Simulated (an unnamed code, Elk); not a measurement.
## Where the states of Re lie

Space group Fm-3m (No. 225). a = 3.950 Å, b = 3.950 Å, c = 3.950 Å, α = 90.00°, β = 90.00°, γ = 90.00°
```json
{"atom": "Re", "site": "4a", "symmetry": "m-3m", "x": "0.0000", "y": "0.0000", "z": "0.0000"}
```

The runs use the primitive cell with vectors (0.000, 1.975, 1.975), (1.975, 0.000, 1.975), (1.975, 1.975, 0.000) Å, to which the k mesh refers.

The structure is cubic, space group Fm-3m (No. 225). Conventional cell: a = 3.950 Å, b = 3.950 Å, c = 3.950 Å, α = 90.00°, β = 90.00°, γ = 90.00°. Re (site symmetry m-3m) is surrounded by 12 Re at 2.79 Å.

The geometry is COD entry 1534939, unchecked; take it as a test cell.

No spin–orbit coupling, which matters for the heavy atoms here.

Computed with DFT, PBE, all-electron APW+lo, Dirac cores, scalar-relativistic bands in Elk 11.2.3 with local patches.

Sampling and basis: a Γ-centred 12×12×12 k mesh, Fermi–Dirac smearing of 0.0816 eV, R·Kmax = 8 on the mean sphere radius, lmax = 10, no spin polarisation; the unnamed code's LAPW agrees with Elk's plain run of this crystal in finding no gap (where the two part, Elk's levels and gaps are left out).

(1) Which of the resolved shells contributes most within 0.3 eV of the Fermi level?

(2) Where is the centre of the filled Re d states between -15 eV and the top of the filled states?

(3) Tabulate the density of states.

Results:

(1) Re d, with 77 % of all states there; Re p follows with 4 %.

(2) -2.87 eV from the Fermi level.

(3) States per eV and cell, averaged over 0.4 eV, from -9.8 to 6.6 eV, with energies (bin centres) from the Fermi level; empty bins are left out. The partial columns, the largest 4 alone, are parts inside the muffin-tin spheres by angular momentum, or the part between the spheres (interstitial), summed over atoms of an element.
```
E (eV)  total  Re d  interstitial  Re p  Re s
  -9.7   0.01  0.00          0.01  0.00  0.01
  -9.3   0.04  0.00          0.02  0.00  0.02
  -8.9   0.06  0.00          0.03  0.00  0.03
  -8.5   0.07  0.00          0.04  0.00  0.03
  -8.1   0.09  0.00          0.05  0.00  0.04
  -7.7   0.12  0.01          0.06  0.01  0.05
  -7.4   0.15  0.01          0.07  0.01  0.06
  -7.0   0.20  0.02          0.09  0.01  0.07
  -6.6   0.35  0.08          0.15  0.02  0.10
  -6.2   0.65  0.23          0.26  0.03  0.13
  -5.8   0.88  0.36          0.33  0.04  0.14
  -5.4   1.00  0.49          0.35  0.04  0.12
  -5.0   1.10  0.61          0.36  0.04  0.08
  -4.7   1.00  0.60          0.31  0.04  0.05
  -4.3   0.72  0.46          0.21  0.03  0.01
  -3.9   0.95  0.59          0.28  0.06  0.01
  -3.5   0.99  0.62          0.29  0.06  0.01
  -3.1   0.93  0.60          0.26  0.05  0.01
  -2.7   1.14  0.74          0.31  0.07  0.01
  -2.3   1.33  0.84          0.36  0.10  0.02
  -2.0   1.48  0.92          0.39  0.12  0.03
  -1.6   1.38  0.94          0.32  0.08  0.02
  -1.2   1.16  0.84          0.24  0.05  0.01
  -0.8   1.01  0.70          0.22  0.07  0.01
  -0.4   0.85  0.61          0.17  0.05  0.01
   0.0   0.81  0.61          0.15  0.03  0.01
   0.4   1.07  0.84          0.18  0.03  0.01
   0.7   0.94  0.74          0.15  0.03  0.01
   1.1   0.74  0.59          0.11  0.02  0.01
   1.5   0.74  0.61          0.09  0.02  0.00
   1.9   0.72  0.61          0.08  0.02  0.00
   2.3   0.73  0.63          0.07  0.01  0.00
   2.7   0.86  0.75          0.08  0.02  0.00
   3.1   1.19  1.05          0.09  0.02  0.01
   3.4   1.23  1.11          0.09  0.02  0.01
   3.8   0.83  0.75          0.05  0.01  0.01
   4.2   0.47  0.40          0.04  0.02  0.01
   4.6   0.33  0.25          0.04  0.02  0.01
   5.0   0.34  0.25          0.05  0.03  0.01
   5.4   0.35  0.24          0.06  0.03  0.02
   5.8   0.36  0.22          0.07  0.04  0.03
   6.1   0.37  0.20          0.08  0.04  0.04
   6.5   0.36  0.18          0.09  0.05  0.05
```

Wall-clock: unnamed code, 32 s on one thread of AMD EPYC 7R43 (Zen 3). The unnamed code was a development build.
